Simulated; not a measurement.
# EuCd2Sb2

Method: r²SCAN, scalar-relativistic; collinear spin; PAW, 500 eV, Γ-centred 8×8×4 mesh, 0.05 eV Gaussian smearing. The datasets are the program's generated set soft_2.

```
Cd Eu Sb
1.0
     4.74301    0.00000    0.00000
    -2.37150    4.10757    0.00000
     0.00000    0.00000    7.68336
Cd Eu Sb
2 1 2
Direct
  0.66667 0.33333 0.36550
  0.33333 0.66667 0.63450
  0.00000 0.00000 0.00000
  0.66667 0.33333 0.75424
  0.33333 0.66667 0.24576
```

The chain of runs began from a structure of the Materials Project database, expanded in volume; all values here are this work's own. Such entries can be computed or ordered models and not known phases.

Magnetic state: ferromagnetic, site spin moments Eu 6.91 μB.

The cell is relaxed to zero pressure at this level.

The cell has space group P-3m1 (read at 0.01 Å). In it the stress is -0.01, -0.01, -0.02, 0.00, 0.00, 0.00 GPa and the largest force component 0.002 eV/Å. Each change below starts from this cell, without further relaxation. Stress is in GPa, positive in compression, in the order xx, yy, zz, yz, xz, xy; energies are counted from the cell above and are free energies with the smearing's entropy, which match forces and stress in a metal.

Q: What happens when atom 4 (Sb) is moved by 0.08 Å along z?

A: The energy changes by 14.7 meV per cell, and the force on it along the shift is -0.362 eV/Å (−F/u = 4.53 eV/Å²). Stress: -0.10, -0.10, -0.48, 0.00, 0.00, 0.00.
```
atom  Fx (eV/Å)     Fy      Fz
 Cd1      0.000  0.000   0.110
 Cd2      0.000  0.000   0.047
 Eu3      0.000  0.000   0.063
 Sb4      0.000  0.000  -0.362
 Sb5      0.000  0.000   0.141
```
In a harmonic crystal the energy would rise by −½F·u = ½ × 4.53 × 0.08² eV = 14.5 meV, which matches.

Q: A single strain component, atoms carried along, gave the stress 0.05, 0.05, -0.02, -0.02, 0.33, -1.00. Which component, and about how large?

A: An engineering strain of 3 % in xy; the energy changes by 14.0 meV per cell.

Q: All atoms and the cell are disturbed at random:
```
CELL_PARAMETERS angstrom
4.64168 -0.02088 -0.02026
-2.33892 4.17327 0.01696
-0.03282 0.01277 7.65238
ATOMIC_POSITIONS crystal
Cd 0.66127 0.31636 0.36652
Cd 0.32865 0.66886 0.62917
Eu 0.99532 0.99146 0.99351
Sb 0.66555 0.34019 0.76123
Sb 0.34921 0.68314 0.24956
```
Give the energy change, the stress and the forces.

A: 70.6 meV per cell; stress 1.30, 0.05, 0.71, -0.04, -0.03, 0.23 GPa.
```tsv
atom	Fx (eV/Å)	Fy	Fz
Cd1	0.038	0.421	0.053
Cd2	0.025	0.106	0.170
Eu3	0.021	0.155	0.188
Sb4	0.009	-0.151	-0.221
Sb5	-0.094	-0.532	-0.190
```

Semilocal functionals without a Hubbard U often give a metal, as here, for f-electron compounds that are insulators. These numbers lack spin–orbit coupling. The run wasn't fully tested for a lower electronic state. Site moments are of spin, integrated over atomic spheres. No antiparallel order was tried.

The Eu moment of 6.91 μB fits divalent Eu with a half-filled 4f shell, and so the Zintl picture in which Eu donates its two valence electrons to a covalently bonded Cd–Sb layer. When Sb moves along z, the Cd directly below it is pulled along more strongly than the Cd bonded to it sideways (0.110 against 0.047 eV/Å). The first bond is stretched, while the three flatter ones are mainly bent, which costs less. The largest recoil, however, falls on the other Sb, to which there is no direct bond; this suggests that forces carried through the shared Cd neighbours and between the anions matter too.

The xz stress of 0.33 GPa under xy strain is the coupling that a trigonal lattice allows and a hexagonal one forbids. Since the atoms were only carried along with the strain, the shear stiffness implied by the -1.00 GPa response is an upper bound: internal relaxation can only soften it. The restoring forces show stability against the distortions tried, not against every phonon.

Time and hardware: 4 timed runs behind this (inputs of 5 atoms) took 38 s to 3.5 min of wall time each, on 4 threads of Arm Neoverse V2. Launch command: `dft run input.yaml --threads 4 --pin off --max-ram 7168MiB --backend cpu --events-out ev --progress --plain --runs-dir out`. The hosts were shared, and the program was a development build.
